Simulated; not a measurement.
**Band structure of ZnPt$_{3}$**

```
Zn Pt
1.0
     3.89300    0.00000    0.00000
     0.00000    3.89300    0.00000
     0.00000    0.00000    3.89300
Zn Pt
1 3
Direct
  0.00000 0.00000 0.00000
  0.00000 0.50000 0.50000
  0.50000 0.00000 0.50000
  0.50000 0.50000 0.00000
```

Atoms are numbered in the order listed.

The cell comes from COD entry 1522607, which wasn't checked; take it as a given geometry.

Spin–orbit coupling is left out, though it moves levels of the heavy atoms by tenths of an eV or more.

Computed with DFT, PBEsol, all-electron LAPW, scalar-relativistic.

Sampling and basis: a Γ-centred 9×9×9 k mesh, Fermi–Dirac smearing of 0.03 eV, basis error target 1 meV/atom, no spin polarisation.

Points in fractions of the reciprocal vectors of this cell: Γ (0, 0, 0), X (0, 0.5, 0), M (0.5, 0.5, 0), R (0.5, 0.5, 0.5). The path runs Γ–X–M–Γ–R–X–R–M. Energies are in eV from the Fermi level; (×n) counts levels within 4 meV of each other, which need not be degenerate by symmetry.

Task: Metal or insulator at this level of theory?

Result: No gap opens: metallic or semimetallic.

Task: Tabulate bands 70 to 76, counted from the lowest band of the run, along the path.

Result: 
```json
{"k (1/Å)": "0.00", "point": "Γ", "band 70": "0.32", "band 71": "0.79", "band 72": "0.79", "band 73": "0.79", "band 74": "1.16", "band 75": "1.16", "band 76": "1.16"}
{"k (1/Å)": "0.12", "point": "", "band 70": "0.26", "band 71": "0.33", "band 72": "0.33", "band 73": "0.79", "band 74": "0.85", "band 75": "1.70", "band 76": "1.70"}
{"k (1/Å)": "0.23", "point": "", "band 70": "-0.21", "band 71": "-0.21", "band 72": "0.08", "band 73": "0.13", "band 74": "0.79", "band 75": "2.46", "band 76": "2.46"}
{"k (1/Å)": "0.35", "point": "", "band 70": "-0.72", "band 71": "-0.70", "band 72": "-0.69", "band 73": "-0.19", "band 74": "0.79", "band 75": "3.30", "band 76": "3.30"}
{"k (1/Å)": "0.46", "point": "", "band 70": "-1.17", "band 71": "-1.17", "band 72": "-0.83", "band 73": "-0.44", "band 74": "0.79", "band 75": "4.19", "band 76": "4.19"}
{"k (1/Å)": "0.58", "point": "", "band 70": "-1.55", "band 71": "-1.55", "band 72": "-1.17", "band 73": "-0.54", "band 74": "0.79", "band 75": "5.13", "band 76": "5.13"}
{"k (1/Å)": "0.69", "point": "", "band 70": "-1.82", "band 71": "-1.82", "band 72": "-1.54", "band 73": "-0.56", "band 74": "0.79", "band 75": "5.18", "band 76": "6.08"}
{"k (1/Å)": "0.81", "point": "X", "band 70": "-1.92", "band 71": "-1.92", "band 72": "-1.71", "band 73": "-0.56", "band 74": "0.79", "band 75": "5.11", "band 76": "7.00"}
{"k (1/Å)": "0.92", "point": "", "band 70": "-1.81", "band 71": "-1.70", "band 72": "-1.69", "band 73": "-0.59", "band 74": "0.66", "band 75": "4.90", "band 76": "6.09"}
{"k (1/Å)": "1.04", "point": "", "band 70": "-1.65", "band 71": "-1.64", "band 72": "-1.31", "band 73": "-0.66", "band 74": "0.32", "band 75": "4.37", "band 76": "4.85"}
{"k (1/Å)": "1.15", "point": "", "band 70": "-1.65", "band 71": "-1.51", "band 72": "-0.89", "band 73": "-0.75", "band 74": "-0.14", "band 75": "3.70", "band 76": "3.75"}
{"k (1/Å)": "1.27", "point": "", "band 70": "-1.77", "band 71": "-1.42", "band 72": "-0.88", "band 73": "-0.63", "band 74": "-0.50", "band 75": "2.89", "band 76": "3.05"}
{"k (1/Å)": "1.38", "point": "", "band 70": "-1.97", "band 71": "-1.35", "band 72": "-1.08", "band 73": "-1.06", "band 74": "-0.18", "band 75": "2.34", "band 76": "2.51"}
{"k (1/Å)": "1.50", "point": "", "band 70": "-2.19", "band 71": "-1.41", "band 72": "-1.32", "band 73": "-1.24", "band 74": "0.03", "band 75": "2.09", "band 76": "2.15"}
{"k (1/Å)": "1.61", "point": "M", "band 70": "-2.35", "band 71": "-1.54", "band 72": "-1.31", "band 73": "-1.30", "band 74": "0.11", "band 75": "2.02", "band 76": "2.02"}
{"k (1/Å)": "1.78", "point": "", "band 70": "-2.12", "band 71": "-1.37", "band 72": "-1.28", "band 73": "-1.20", "band 74": "0.00", "band 75": "2.03", "band 76": "2.38"}
{"k (1/Å)": "1.94", "point": "", "band 70": "-1.68", "band 71": "-1.42", "band 72": "-1.12", "band 73": "-0.83", "band 74": "-0.02", "band 75": "2.05", "band 76": "3.30"}
{"k (1/Å)": "2.10", "point": "", "band 70": "-1.52", "band 71": "-1.14", "band 72": "-1.08", "band 73": "-0.32", "band 74": "0.24", "band 75": "2.08", "band 76": "4.54"}
{"k (1/Å)": "2.27", "point": "", "band 70": "-1.14", "band 71": "-0.94", "band 72": "-0.59", "band 73": "0.13", "band 74": "0.56", "band 75": "2.08", "band 76": "4.61"}
{"k (1/Å)": "2.43", "point": "", "band 70": "-0.80", "band 71": "-0.51", "band 72": "-0.12", "band 73": "0.48", "band 74": "0.84", "band 75": "1.97", "band 76": "3.25"}
{"k (1/Å)": "2.59", "point": "", "band 70": "-0.10", "band 71": "0.15", "band 72": "0.21", "band 73": "0.71", "band 74": "1.06", "band 75": "1.67", "band 76": "2.03"}
{"k (1/Å)": "2.76", "point": "Γ", "band 70": "0.32", "band 71": "0.79", "band 72": "0.79", "band 73": "0.79", "band 74": "1.16", "band 75": "1.16", "band 76": "1.16"}
{"k (1/Å)": "2.95", "point": "", "band 70": "-0.21", "band 71": "-0.21", "band 72": "0.10", "band 73": "0.68", "band 74": "1.25", "band 75": "1.93", "band 76": "1.93"}
{"k (1/Å)": "3.15", "point": "", "band 70": "-1.03", "band 71": "-1.03", "band 72": "-0.60", "band 73": "0.57", "band 74": "1.33", "band 75": "2.50", "band 76": "2.50"}
{"k (1/Å)": "3.35", "point": "", "band 70": "-1.53", "band 71": "-1.32", "band 72": "-1.32", "band 73": "0.50", "band 74": "1.30", "band 75": "2.66", "band 76": "2.66"}
{"k (1/Å)": "3.55", "point": "", "band 70": "-1.55", "band 71": "-1.41", "band 72": "-1.41", "band 73": "0.43", "band 74": "1.12", "band 75": "2.39", "band 76": "2.39"}
{"k (1/Å)": "3.75", "point": "", "band 70": "-1.68", "band 71": "-1.11", "band 72": "-1.11", "band 73": "0.38", "band 74": "0.70", "band 75": "1.69", "band 76": "1.69"}
{"k (1/Å)": "3.95", "point": "", "band 70": "-1.51", "band 71": "-0.91", "band 72": "-0.91", "band 73": "0.00", "band 74": "0.34", "band 75": "0.79", "band 76": "0.79"}
{"k (1/Å)": "4.15", "point": "R", "band 70": "-1.16", "band 71": "-1.16", "band 72": "-1.16", "band 73": "-0.29", "band 74": "0.33", "band 75": "0.33", "band 76": "0.33"}
{"k (1/Å)": "4.32", "point": "", "band 70": "-1.40", "band 71": "-0.84", "band 72": "-0.82", "band 73": "-0.29", "band 74": "0.31", "band 75": "0.64", "band 76": "0.71"}
{"k (1/Å)": "4.48", "point": "", "band 70": "-1.51", "band 71": "-0.86", "band 72": "-0.62", "band 73": "-0.48", "band 74": "0.23", "band 75": "1.58", "band 76": "1.62"}
{"k (1/Å)": "4.64", "point": "", "band 70": "-1.52", "band 71": "-1.05", "band 72": "-0.92", "band 73": "-0.64", "band 74": "0.11", "band 75": "2.74", "band 76": "2.80"}
{"k (1/Å)": "4.81", "point": "", "band 70": "-1.48", "band 71": "-1.31", "band 72": "-1.22", "band 73": "-0.81", "band 74": "0.01", "band 75": "3.96", "band 76": "4.10"}
{"k (1/Å)": "4.97", "point": "", "band 70": "-1.76", "band 71": "-1.58", "band 72": "-1.12", "band 73": "-0.84", "band 74": "0.12", "band 75": "4.45", "band 76": "5.22"}
{"k (1/Å)": "5.13", "point": "", "band 70": "-1.82", "band 71": "-1.68", "band 72": "-1.55", "band 73": "-0.62", "band 74": "0.55", "band 75": "4.81", "band 76": "6.05"}
{"k (1/Å)": "5.29", "point": "X", "band 70": "-1.92", "band 71": "-1.92", "band 72": "-1.71", "band 73": "-0.56", "band 74": "0.79", "band 75": "5.11", "band 76": "7.00"}
{"k (1/Å)": "6.44", "point": "R", "band 70": "-1.16", "band 71": "-1.16", "band 72": "-1.16", "band 73": "-0.29", "band 74": "0.33", "band 75": "0.33", "band 76": "0.33"}
{"k (1/Å)": "6.55", "point": "", "band 70": "-1.14", "band 71": "-1.14", "band 72": "-0.77", "band 73": "-0.35", "band 74": "0.27", "band 75": "0.52", "band 76": "0.52"}
{"k (1/Å)": "6.67", "point": "", "band 70": "-1.21", "band 71": "-1.21", "band 72": "-0.52", "band 73": "-0.44", "band 74": "0.08", "band 75": "0.93", "band 76": "0.93"}
{"k (1/Å)": "6.78", "point": "", "band 70": "-1.41", "band 71": "-1.26", "band 72": "-0.73", "band 73": "-0.21", "band 74": "-0.20", "band 75": "1.36", "band 76": "1.36"}
{"k (1/Å)": "6.90", "point": "", "band 70": "-1.68", "band 71": "-1.28", "band 72": "-0.95", "band 73": "-0.57", "band 74": "-0.05", "band 75": "1.68", "band 76": "1.68"}
{"k (1/Å)": "7.01", "point": "", "band 70": "-1.98", "band 71": "-1.30", "band 72": "-1.14", "band 73": "-0.97", "band 74": "0.04", "band 75": "1.88", "band 76": "1.88"}
{"k (1/Å)": "7.13", "point": "", "band 70": "-2.24", "band 71": "-1.34", "band 72": "-1.31", "band 73": "-1.26", "band 74": "0.09", "band 75": "1.99", "band 76": "1.99"}
{"k (1/Å)": "7.24", "point": "M", "band 70": "-2.35", "band 71": "-1.54", "band 72": "-1.31", "band 73": "-1.30", "band 74": "0.11", "band 75": "2.02", "band 76": "2.02"}
```

Cost: the run behind this (4 atoms in its input) needed 2.7 min of wall time on one thread of Arm Neoverse V2, with a peak memory of 0.67 GiB. The command was `dft run input.yaml --threads 1 --pin off --max-ram 4096MiB --backend cpu --events-out ev --progress --plain --runs-dir out`. The host was shared, and the program was a development build.
